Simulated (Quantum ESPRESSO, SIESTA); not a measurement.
This is a calculation of TiPd for SIESTA 5.4.2. 

TiPd.fdf

```
SystemName                      TiPd
SystemLabel                     TiPd
NumberOfSpecies                 2
NumberOfAtoms                   2
%block ChemicalSpeciesLabel
  1  46 Pd
  2  22 Ti
%endblock ChemicalSpeciesLabel

LatticeConstant                 1.0 Ang
%block LatticeVectors
     3.1800000000     0.0000000000     0.0000000000
     0.0000000000     3.1800000000     0.0000000000
     0.0000000000     0.0000000000     3.1800000000
%endblock LatticeVectors
AtomicCoordinatesFormat         Fractional
%block AtomicCoordinatesAndAtomicSpecies
     0.0000000000     0.0000000000     0.0000000000  1  Pd
     0.5000000000     0.5000000000     0.5000000000  2  Ti
%endblock AtomicCoordinatesAndAtomicSpecies

%block kgrid.MonkhorstPack
    8   0   0  0.0
    0   8   0  0.0
    0   0   8  0.0
%endblock kgrid.MonkhorstPack
XC.Functional                   GGA
XC.Authors                      PBEsol
PAO.BasisSize                   DZP
PAO.EnergyShift                 0.003 Ry
Mesh.Cutoff                     800 Ry
OccupationFunction              FD
ElectronicTemperature           0.05 eV
MaxSCFIterations                120
SCF.MustConverge                false
SCF.Mixer.Method                Pulay
SCF.Mixer.Weight                0.25
SCF.Mixer.History               8
SCF.DM.Tolerance                5.0e-05
SCF.H.Tolerance                 1.0e-03 eV
WriteForces                     true
Charge.Mulliken                 end
Charge.Hirshfeld                end
Charge.Voronoi                  end
SaveRho                         true
SaveElectrostaticPotential      true
%block PAO.Basis
  Pd 5
  n=4 0 2
    2.827 0.000
  n=5 0 2
    8.651 0.000
  n=4 1 2
    3.241 0.000
  n=5 1 1
    8.651
  n=4 2 2
    5.842 0.000
  Ti 5
  n=3 0 2
    3.151 0.000
  n=4 0 2
    8.703 0.000
  n=3 1 2
    3.568 0.000
  n=4 1 1
    8.703
  n=3 2 2
    6.267 0.000
%endblock PAO.Basis
```

Potentials or basis: PseudoDojo 0.4 standard (PBEsol files), converted to PSML, two zetas on semicore shells, DZP (energy shift 0.003 Ry; two zetas on semicore shells).

Command:

```sh
$ siesta TiPd.fdf > TiPd.out 2>&1
```

Q: What does the same run look like in Quantum ESPRESSO 7.5 (ASE script)? Potentials or basis there: GBRV 1.5 PBEsol, cutoff 612 eV.

A: As run (cutoffs and basis follow the program's own potentials, and thresholds, step limits or extra output files can differ):

File run.py:

```python
import numpy as np
from ase.calculators.espresso import Espresso, EspressoProfile
import spglib
from ase import Atoms
from ase.io import read

atoms = read('TiPd.cif')
cell, pos, num = spglib.standardize_cell((atoms.cell[:], atoms.get_scaled_positions(), atoms.numbers), to_primitive=True, symprec=1e-4)
atoms = Atoms(numbers=num, cell=cell, scaled_positions=pos, pbc=True)

input_data = {
    'control': {'calculation': 'scf', 'prefix': 'pwscf', 'outdir': './tmp', 'tprnfor': True, 'tstress': True, 'disk_io': 'nowf'},
    'system': {'ecutwfc': 45.0, 'ecutrho': 360.0, 'nbnd': 21, 'occupations': 'smearing', 'smearing': 'fd', 'degauss': 0.00367493},
    'electrons': {'conv_thr': 4e-10, 'electron_maxstep': 120, 'mixing_beta': 0.5},
}
pseudopotentials = {'Pd': 'pd_pbesol_v1.4.uspp.F.UPF', 'Ti': 'ti_pbesol_v1.4.uspp.F.UPF'}
profile = EspressoProfile(command='mpirun -n 2 pw.x -nk 2', pseudo_dir='pseudo')
dft = Espresso(profile=profile, input_data=input_data, pseudopotentials=pseudopotentials, kpts=(8, 8, 8), koffset=(0, 0, 0))
atoms.calc = dft

print(f'energy {atoms.get_potential_energy():.8f} eV')
print('forces (eV/A)')
print(np.round(atoms.get_forces(), 6))
print('stress (eV/A^3, Voigt)')
print(np.round(atoms.get_stress(), 8))
print(f'Fermi level {dft.get_fermi_level():.4f} eV')
```

Contents of TiPd.cif:

```cif
data_TiPd
_cell_length_a 3.18000000
_cell_length_b 3.18000000
_cell_length_c 3.18000000
_cell_angle_alpha 90.00000000
_cell_angle_beta 90.00000000
_cell_angle_gamma 90.00000000
_space_group_name_H-M_alt 'Pm-3m'
_space_group_name_Hall '-P 4 2 3'
_space_group_IT_number 221
loop_
_space_group_symop_operation_xyz
'x,y,z'
'-x,-y,-z'
'-y,x,z'
'y,-x,-z'
'-x,-y,z'
'x,y,-z'
'y,-x,z'
'-y,x,-z'
'x,-y,-z'
'-x,y,z'
'-y,-x,-z'
'y,x,z'
'-x,y,-z'
'x,-y,z'
'y,x,-z'
'-y,-x,z'
'z,x,y'
'-z,-x,-y'
'z,-y,x'
'-z,y,-x'
'z,-x,-y'
'-z,x,y'
'z,y,-x'
'-z,-y,x'
'-z,x,-y'
'z,-x,y'
'-z,-y,-x'
'z,y,x'
'-z,-x,y'
'z,x,-y'
'-z,y,x'
'z,-y,-x'
'y,z,x'
'-y,-z,-x'
'x,z,-y'
'-x,-z,y'
'-y,z,-x'
'y,-z,x'
'-x,z,y'
'x,-z,-y'
'-y,-z,x'
'y,z,-x'
'-x,-z,-y'
'x,z,y'
'y,-z,-x'
'-y,z,x'
'x,-z,y'
'-x,z,-y'
loop_
_atom_site_label
_atom_site_type_symbol
_atom_site_symmetry_multiplicity
_atom_site_Wyckoff_symbol
_atom_site_fract_x
_atom_site_fract_y
_atom_site_fract_z
_atom_site_occupancy
Pd1 Pd 1 a 0.0000000000 0.0000000000 0.0000000000 1
Ti1 Ti 1 b 0.5000000000 0.5000000000 0.5000000000 1
```

Potentials or basis: GBRV 1.5 PBEsol.

Command:

```console
$ OMP_NUM_THREADS=1 python run.py
```

Both were run:

|  | SIESTA | Quantum ESPRESSO |
| --- | --- | --- |
| Pressure | -6.8 GPa | -7.0 GPa |

The potentials hold 30 and 28 valence electrons a cell.

Pressure is positive in compression.

Wall time with 2 atoms in the input: PBEsol single point in Quantum ESPRESSO, 13 s on 2 MPI ranks of Arm Neoverse V2. The times give a sense of scale. The hosts were shared, so the times are rough.
